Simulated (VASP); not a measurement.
Runs of VASP 6.6.1 on AlRh. It takes space group Pm-3m (No. 221, cubic). The conventional cell has a = 2.977 Å, b = 2.977 Å, c = 2.977 Å, α = 90.00°, β = 90.00°, γ = 90.00°. Rh (site symmetry m-3m) is surrounded by 8 Al at 2.58 Å. Al (site symmetry m-3m) has 8 Rh at 2.58 Å as nearest neighbours. The cell comes from a database or a generator and needn't be the stable form of this composition.

```tsv
level	potentials or basis	other keys	pressure (GPa)
TPSS	VASP PAW PBE potentials, release 64 (Rh_pv, Al)	-	2.1
SCAN	VASP PAW PBE potentials, release 64 (Rh_pv, Al)	-	-4.0
r2SCAN	VASP PAW PBE potentials, release 64 (Rh_pv, Al)	-	0.1
BLYP	VASP PAW PBE potentials, release 64 (Rh_pv, Al)	-	(a)
LDA	VASP PAW LDA potentials, release 64 (Rh_pv, Al)	-	-5.6
revPBE	VASP PAW PBE potentials, release 64 (Rh_pv, Al)	-	(b)
```

Alike in all rows: task band structure; no spin polarisation; cell as given; k mesh 9 × 9 × 9; cutoff (eV) 520; smearing fermi-dirac 0.05 eV.

Question: Fill in the values left out.

Answer: (a) 12.1; (b) 7.5.

Caveats: the PAW data sets were made with another functional, which shifts forces and pressure a little (some runs).

Runs at the PBE level aren't shown here.

Wall times with 2 atoms in the input: LDA band structure, 16 s; revPBE band structure, 16 s; BLYP band structure, 25 s; TPSS band structure, 66 s; SCAN band structure, 66 s; r2SCAN band structure, 67 s. They ran on one MPI rank of AMD EPYC 9R45 (Zen 5). The times give a sense of scale, and aren't a controlled comparison. The hosts were shared with other jobs, which can slow a run.
